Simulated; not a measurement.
Crystal: HfBe2.

```
Hf Be
1.0
     3.77950    0.00000    0.00000
    -1.88975    3.27314    0.00000
     0.00000    0.00000    3.16996
Hf Be
1 2
Cartesian
  0.0000 0.0000 0.0000
  1.8898 1.0910 1.5850
  0.0000 2.1821 1.5850
```

The cell comes from a database or a generator and needn't be the stable form of this composition.

| Quantity | Value |
| --- | --- |
| Program | unnamed code |
| Task | relaxation of cell and atoms |
| Functional | PBEsol |
| Potentials or basis | built-in PAW |
| Cutoff | 420 eV (not typed: the program's choice for these potentials) |
| k mesh | 8 × 8 × 8 |
| Occupations | fermi-dirac, width 0.05 eV |
| Spin | no spin polarisation |

At the start: volume 13.07 Å³/atom.

Question: Where does the relaxation end?

Answer: It ends after 4 steps and the volume is 12.84 Å³/atom (-1.8 %); space group P6/mmm (No. 191, to 0.05 Å).

Step by step:
```tsv
step	energy change (eV)	largest force (eV/Å)	volume (Å³)
1	0.0000	0.0000	39.22
2	-0.0071	0.0000	38.54
3	-0.0072	0.0000	38.52
4	-0.0070	0.0000	38.52
```

Final structure:
```
Hf Be
1.0
     3.77221    0.00000    0.00000
    -1.88610    3.26683    0.00000
     0.00000    0.00000    3.12561
Hf Be
1 2
Direct
  0.00000 0.00000 0.00000
  0.66667 0.33333 0.50000
  0.33333 0.66667 0.50000
```

Caveat: the plane-wave basis is chosen anew once the cell has moved, so the energies of steps on either side of that aren't comparable; the PAW data sets come from PBE, with cores solved anew for the run's functional, which leaves a small shift of forces and pressure.

Run time: the PBEsol cell relaxation behind this (3 atoms in its input) took 2.5 s of wall time on 2 threads of AMD EPYC 9R45 (Zen 5), with a peak memory of 0.42 GiB. The command was `dft run input.yaml --threads 2 --pin off --max-ram 5632MiB --backend cpu --events-out ev --progress --plain --runs-dir out`. The host was shared, and the program was a development build.
